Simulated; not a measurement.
**Quadrupolar parameters in InSb at a changed volume**

The cell is an entry of the Crystallography Open Database (COD), relaxed with PBE at fixed cell and then changed (volume scaled by 1.02, ions relaxed).

```
CELL_PARAMETERS angstrom
5.39248 0.00000 0.00000
0.00000 5.74983 0.00000
0.00000 0.00000 3.08329
ATOMIC_POSITIONS crystal
In 0.00000 0.00000 0.17224
In 0.50000 0.50000 0.82776
Sb 0.50000 0.00000 0.71496
Sb 0.00000 0.50000 0.28504
```

Sites (sets of like atoms) are named by element and the number of their first atom in this list.

Computed with an electronic-structure code: DFT, PBE, plane waves and PAW, scalar-relativistic, 420 eV cutoff, Γ-centred 9×8×15 k-points, Fermi–Dirac smearing 0.05 eV.

V_zz is the principal component of the electric field gradient with the largest magnitude, η = (V_xx − V_yy)/V_zz and C_Q = eQV_zz/h. ν_Q = 3|C_Q|/[2I(2I − 1)].

¹¹³In: I = 9/2, Q = 761.0 mb; ¹²¹Sb: I = 5/2, Q = -543.0 mb. Q values from Pyykkö, Mol. Phys. 116, 1328 (2018).

Q: Give the quadrupolar parameters of the distinct sites.

A: 

| site | atoms (order as listed) | first shell | C_Q (MHz) | η | ν_Q (MHz) |
| --- | --- | --- | --- | --- | --- |
| In | 1, 2 | 6 Sb at 2.90–3.17 Å, 2 In at 3.08 Å | -103 | 0.30 | 4.29 |
| Sb | 3, 4 | 6 In at 2.90–3.17 Å, 2 Sb at 3.08 Å; also 2 In at 3.97 Å | -159 | 0.89 | 23.9 |

The run finds no gap above 0.1 eV (a metal, or nearly one), so the gradients can move by 10 % or more with the k-mesh. Without spin–orbit coupling (the program notes it for In and Sb) the gradients can shift by some per cent, and by up to a factor of two, as the program warns. With these PAW files V_zz is typically within 2 to 3 % of all-electron values, but misses above 10 % occur on Sb. At this changed cell the PBE pressure is 12 GPa.

The relaxation (2 steps) took 77 s of wall time (75 s of CPU time) and 0.91 GiB at its peak, on 1 thread of Intel Xeon Platinum 8259CL CPU @ 2.50GHz (Skylake/Cascade Lake) (x86_64; 16 cores open to the job, memory cap 3.0 GiB, no GPU), a shared host with a load of 0.5 a core.
